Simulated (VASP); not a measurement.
# SrO (I4/mmm) in VASP: further runs, part 2 of 2

VASP 6.6.1. Earlier steps stand in the parts before.

## (3) Single point, PBEsol

This run uses another cell than the first one, of the same volume but with other edges.

INCAR reads:

```
ALGO = Fast
EDIFF = 1E-6
ENCUT = 520
GGA = PS
ISIF = 2
ISMEAR = 0
LASPH = T
LCHARG = F
LREAL = F
LWAVE = F
NBANDS = 15
NELM = 80
PREC = Accurate
SIGMA = 0.05
```

KPOINTS reads:

```
k-points
0
Gamma
  8 8 8
```

POSCAR reads:

```
SrO
1.0
    0.0000000000      2.8846481840      2.0394462661
    2.8846481840      0.0000000000      2.0394462661
    2.8846481840      2.8846481840      0.0000000000
Sr O
1 1
Direct
    0.0000000000      0.0000000000      0.0000000000
    0.5000000000      0.5000000000      0.5000000000
```

Potentials or basis: VASP PAW PBE potentials, release 64 (Sr_sv, O).

The run is started by

```console
$ cat potpaw_PBE.64/Sr_sv/POTCAR potpaw_PBE.64/O/POTCAR > POTCAR
$ mpirun -np 1 vasp_std > vasp.out
```

Run time: 57 s. Hardware: 1 thread of Intel Xeon Platinum 8488C (Sapphire Rapids), shared host; peak memory 0.17 GiB.

Results (log left out):

```yaml
Free_energy: -10.5039 eV
Pressure: 34.4 GPa
Band_gap_on_the_k_mesh: none (metal or under the smearing width)
```

Stress tensor (GPa, compression positive):
```
 -4.99   0.00   0.00
  0.00  -4.99   0.00
  0.00   0.00 113.12
```

Levels at points of the mesh, in eV from the Fermi level:
| k point | band 5 | band 6 | band 7 | band 8 | band 9 | band 10 | band 11 | band 12 |
| --- | --- | --- | --- | --- | --- | --- | --- | --- |
| (0.00, 0.00, 0.00) | -15.95 | -2.98 | -2.98 | -0.29 | -0.12 | 3.76 | 3.76 | 3.77 |
| (0.50, 0.00, 0.00) | -12.47 | -4.84 | -4.23 | -4.20 | 3.78 | 5.20 | 6.36 | 7.14 |
| (0.50, 0.50, 0.00) | -16.72 | -2.98 | -2.98 | -0.06 | -0.03 | 6.91 | 8.32 | 8.32 |
| (0.50, 0.00, 0.50) | -15.96 | -3.35 | -3.08 | -0.05 | 1.95 | 3.63 | 6.21 | 6.98 |

Caveat: the pressure on the cell as given is tens of GPa; the PAW data sets were made with another functional, which shifts forces and pressure a little.

## (4) Single point, PBEsol

This run uses another cell than the first one, of the same volume but with other edges.

INCAR reads:

```
SYSTEM = SrO
PREC = Accurate
ENCUT = 520
EDIFF = 1E-6
ISMEAR = 0
SIGMA = 0.05
LREAL = .False.
LASPH = .True.
NELM = 80
ALGO = Fast
ISIF = 2
LWAVE = .False.
LCHARG = .True.
GGA = PS
LELF = .True.
LVHAR = .True.
NBANDS = 15
```

KPOINTS reads:

```
Automatic mesh
0
Gamma
  8 8 8
  0 0 0
```

POSCAR reads:

```
SrO
1.0
    0.0000000000      2.2449270783      3.3673906174
    2.2449270783      0.0000000000      3.3673906174
    2.2449270783      2.2449270783      0.0000000000
Sr O
1 1
Direct
    0.0000000000      0.0000000000      0.0000000000
    0.5000000000      0.5000000000      0.5000000000
```

The run is started by

```console
$ cat potpaw_PBE.64/Sr_sv/POTCAR potpaw_PBE.64/O/POTCAR > POTCAR
$ mpirun -np 1 vasp_std > vasp.out
```

It took 55 s on 1 thread of Intel Xeon Platinum 8488C (Sapphire Rapids), shared host; peak memory 0.17 GiB.

Results (log left out):

```yaml
Free_energy: -11.2150 eV
Pressure: 30.4 GPa
Band_gap_on_the_k_mesh: 0.75 eV, indirect (least direct gap 1.16 eV)
```

Stress tensor (GPa, compression positive):
```
48.75  0.00  0.00
 0.00 48.75  0.00
 0.00  0.00 -6.21
```

Levels at points of the mesh, in eV from the valence-band top:
```
           k point  band 5  band 6  band 7  band 8  band 9  band 10  band 11  band 12
(0.00, 0.00, 0.00)  -14.30   -1.55   -0.41   -0.41    0.75     3.68     7.22     7.22
(0.50, 0.00, 0.00)  -12.02   -3.36   -2.78   -2.73    4.88     6.25     8.90     9.04
(0.50, 0.50, 0.00)  -14.37   -2.28   -0.42   -0.42    2.95     6.54     8.42     9.81
(0.50, 0.00, 0.50)  -14.75   -1.73   -0.08    0.00    2.53     6.35     6.80     8.85
```

Caveat: the pressure on the cell as given is tens of GPa; the PAW data sets were made with another functional, which shifts forces and pressure a little.

## (5) Single point, PBEsol

This run uses another cell than the first one, of the same volume but with other edges.

INCAR reads:

```
ALGO = Normal ; EDIFF = 1E-6
ENCUT = 520 ; GGA = PS
ISIF = 2 ; ISMEAR = 0
LASPH = True ; LCHARG = False
LREAL = False ; LWAVE = False
NBANDS = 15 ; NELM = 60
PREC = Accurate ; SIGMA = 0.05
```

KPOINTS reads:

```
k-points
0
Gamma
  8 8 8
```

POSCAR reads:

```
SrO
1.0
    0.0000000000      2.4182743870      2.9019292644
    2.4182743870      0.0000000000      2.9019292644
    2.4182743870      2.4182743870      0.0000000000
Sr O
1 1
Direct
    0.0000000000      0.0000000000      0.0000000000
    0.5000000000      0.5000000000      0.5000000000
```

Potentials or basis: VASP PAW PBE potentials, release 64 (Sr_sv, O).

The run is started by

```console
$ cat potpaw_PBE.64/Sr_sv/POTCAR potpaw_PBE.64/O/POTCAR > POTCAR
$ mpirun -np 1 vasp_std > vasp.out
```

OUTCAR:

```text
EDIFF = 1E-6
   ENCUT = 520
   GGA = PS
   ISIF = 2
   ISMEAR = 0
   LASPH = True
   LREAL = False
   NELM = 60
   PREC = Accurate

 ion  position               nearest neighbor table
   1  0.000  0.000  0.000-   2 2.42   2 2.42   2 2.42   2 2.42   2 2.90   2 2.90
   2  0.500  0.500  0.500-   1 2.42   1 2.42   1 2.42   1 2.42   1 2.90   1 2.90

  LATTYP: Found a body centered tetragonal cell.
 ALAT       =     3.4199564356
 C/A-ratio  =     1.6970562748

  Lattice vectors:

 A1 = (  -2.4182743870,   0.0000000000,   2.9019292644)
 A2 = (   2.4182743870,   0.0000000000,   2.9019292644)
 A3 = (   0.0000000000,   2.4182743870,  -2.9019292644)

Analysis of symmetry for initial positions (statically):
=====================================================================
 Subroutine PRICEL returns:
 Original cell was already a primitive cell.

 Routine SETGRP: Setting up the symmetry group for a
 body centered tetragonal supercell.

 Subroutine GETGRP returns: Found 16 space group operations
 (whereof 16 operations were pure point group operations)
 out of a pool of 16 trial point group operations.

The static configuration has the point symmetry D_4h.

Analysis of symmetry for dynamics (positions and initial velocities):
[... 168 lines left out ...]
  band No.  band energies     occupation
      1     -30.6090      2.00000
      2     -13.5581      2.00000
      3     -12.4286      2.00000
      4     -12.2189      2.00000
      5     -12.2189      2.00000
      6       1.1934      2.00000
      7       1.7212      2.00000
      8       1.7212      2.00000
      9       4.6346      0.00000
     10       6.8634      0.00000
     11       8.3778      0.00000
     12       8.3778      0.00000
     13       9.8195      0.00000
     14      11.1274      0.00000
[... 401 lines left out ...]
      2     -14.9973      2.00000
      3     -12.5808      2.00000
      4     -12.3055      2.00000
      5     -11.0195      2.00000
      6      -0.2544      2.00000
      7       0.4395      2.00000
      8       0.7726      2.00000
      9       7.1255      0.00000
     10       7.4993      0.00000
     11      10.1648      0.00000
     12      10.5168      0.00000
     13      12.3072      0.00000
     14      13.8128      0.00000
     15      16.7574      0.00000

 [... further k-points ...]
[... 5 lines left out ...]
  --------------------------------------------------------------------------------------
  -------------------------------------------------------------------------------------
  Total        2.8093825      2.8093825     -1.6398900      0.0000000      0.0000000      0.0000000
  in kB      132.6152571    132.6152571    -77.4100451      0.0000000      0.0000000      0.0000000
  external PRESSURE =      62.6068231 kB  Pullay stress =       0.0000000 kB

 VOLUME and BASIS-vectors are now :
 -----------------------------------------------------------------------------
  energy-cutoff  :      520.00
  volume of cell :       33.94
      direct lattice vectors                 reciprocal lattice vectors
     0.000000000  2.418274387  2.901929264    -0.206759002  0.206759002  0.172299169
     2.418274387  0.000000000  2.901929264     0.206759002 -0.206759002  0.172299169
     2.418274387  2.418274387  0.000000000     0.206759002  0.206759002 -0.172299169

 POSITION                                       TOTAL-FORCE (eV/Angst)
 -----------------------------------------------------------------------------------
      0.00000      0.00000      0.00000        -0.000000     -0.000000      0.000000
      2.41827      2.41827      2.90193         0.000000      0.000000      0.000000
 -----------------------------------------------------------------------------------
    total drift:                                0.000000      0.000000      0.000000

  FREE ENERGIE OF THE ION-ELECTRON SYSTEM (eV)
  ---------------------------------------------------
  free  energy   TOTEN  =       -12.3626024429 eV

  energy  without entropy=      -12.3626024429  energy(sigma->0) =      -12.36260244
```

stdout:

```text
POSCAR found type information on POSCAR SrO
 POSCAR found :  2 types and       2 ions
 scaLAPACK will be used
 -----------------------------------------------------------------------------
|                                                                             |
|                                                                             |
|     You enforced a specific xc type in the INCAR file but a different       |
|     I HOPE YOU KNOW WHAT YOU ARE DOING!                                     |
|                                                                             |
 -----------------------------------------------------------------------------

 LDA part: xc-table for (Slater+PW92), standard interpolation
 POSCAR, INCAR and KPOINTS ok, starting setup
 FFT: planning ... GRIDC
 FFT: planning ... GRID_SOFT
 FFT: planning ... GRID
 WAVECAR not read
 entering main loop
```

Run time: 40 s. Hardware: 1 thread of Intel Xeon Platinum 8488C (Sapphire Rapids), shared host; peak memory 0.17 GiB.

What came out:

```
Free energy            : -12.3626 eV
Pressure               : 6.3 GPa
Band gap on the k mesh : 2.88 eV, indirect (least direct gap 2.88 eV)
```

Levels at points of the mesh, in eV from the valence-band top:
```csv
k point,band 6,band 7,band 8,band 9,band 10,band 11
"(0.00, 0.00, 0.00)",-0.57,-0.04,-0.04,2.88,5.10,6.62
"(0.50, 0.00, 0.00)",-2.51,-1.56,-1.55,6.10,7.77,8.77
"(0.50, 0.50, 0.00)",-1.25,-0.08,-0.08,3.33,7.87,9.17
"(0.50, 0.00, 0.50)",-0.72,-0.22,0.00,2.88,7.24,9.47
```

Caveat: the PAW data sets were made with another functional, which shifts forces and pressure a little. A k mesh can miss the band edges.
